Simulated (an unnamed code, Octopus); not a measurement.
This is a calculation of TaSeS for Octopus 16.4. The cell comes from a database or a generator and needn't be the stable form of this composition.

The input inp:

```
CalculationMode = gs
UnitsOutput = eV_Angstrom
PeriodicDimensions = 3
ExperimentalFeatures = yes
PseudopotentialSet = pseudodojo_pbesol
%LatticeParameters
 1*angstrom | 1*angstrom | 1*angstrom
%
%LatticeVectors
 3.4333277683 | 0 | 0
 -1.7166638842 | 2.9733490669 | 0
 0 | 0 | 6.39995
%
%ReducedCoordinates
 "Ta" | 0 | 0 | 0.010597
 "Se" | 0.6666666667 | 0.3333333333 | 0.743908
 "S" | 0.3333333333 | 0.6666666667 | 0.245495
%
%Spacing
 0.12261885*angstrom | 0.12261885*angstrom | 0.12307596*angstrom
%
DerivativesOrder = 8
%KPointsGrid
 9 | 9 | 4
%
KPointsUseSymmetries = yes
XCFunctional = gga_x_pbe_sol + gga_c_pbe_sol
SmearingFunction = fermi_dirac
Smearing = 0.05*eV
ExtraStates = 9
Eigensolver = chebyshev_filter
ConvRelDens = 3e-7
MaximumIter = 120
```

Potentials or basis: pseudodojo_pbesol (PseudoDojo 0.4, PBEsol).

Command:

```bash
$ OMP_NUM_THREADS=1 octopus > out.log
```

**Question.** What does the same run look like in the unnamed code? Potentials or basis there: all-electron LAPW, scalar-relativistic.

**Answer.** As run (cutoffs and basis follow the program's own potentials, and thresholds, step limits or extra output files can differ):

Contents of input.yaml:

```yaml
crystal:
  lattice:
    - [3.4333277683, 0.0, 0.0]
    - [-1.7166638842, 2.9733490669, 0.0]
    - [0.0, 0.0, 6.39995]
  atoms:
    - { symbol: Ta, position: [0.0, 0.0, 0.010597] }
    - { symbol: Se, position: [0.6666666667, 0.3333333333, 0.743908] }
    - { symbol: S, position: [0.3333333333, 0.6666666667, 0.245495] }
kpoints:
  mp_grid: { grid: [9, 9, 4] }
scf:
  occupations: { method: fermi_dirac, width: 0.05 }
hamiltonian:
  xc: pbesol
  pseudopotentials: { kind: all_electron, lapw: { basis_error: 0.001 } }
output:
  forces: true
  stress: true
  eigenvalues: true
  populations: true
```

Potentials or basis: all-electron LAPW, scalar-relativistic.

The run is started by

```console
$ dft run input.yaml --threads 2 --pin off --max-ram 8192MiB --backend cpu --events-out ev --progress --plain --runs-dir out
```

Both were run:

|  | Octopus | unnamed code |
| --- | --- | --- |
| Largest force | 0.426 eV/Å | 0.420 eV/Å |

Where the unnamed code's input types no cutoff or centring, it takes its own default and a Γ-centred mesh.

Wall times with 3 atoms in the input: PBEsol single point in the unnamed code, 29 s on 2 threads of Arm Neoverse V2. The times give a sense of scale. The hosts were shared, so the times are rough. The unnamed code was a development build.
